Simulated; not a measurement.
## ²⁵Mg fingerprints of the forms of MgAl₂S₄

Method: Kohn–Sham DFT, PBE, plane waves and PAW, scalar-relativistic, 420 eV cutoff. Q(²⁵Mg) = 199.4 mb, I = 5/2. The cells come from the Materials Project (computed, not necessarily observed phases), with the atoms as given. Forces reach 0.2 eV/Å in them. Spin–orbit coupling is left out.

Problem. Rank the structures by their largest ²⁵Mg |C_Q|, smallest first.
A. Fd-3m, 14 atoms in the cell run; Mg site: 4 S at 2.41 Å
B. Pnma, 28 atoms in the cell run; Mg site: 6 S at 2.59–2.64 Å

Solution. A (0 MHz), B (0.718 MHz).

Of two timed runs behind this, the shorter took 9 s of wall time and the longer 74 s, on one thread of Intel Xeon 6975P-C (Granite Rapids) or Intel Xeon Platinum 8488C (Sapphire Rapids). Shared hosts; development build.
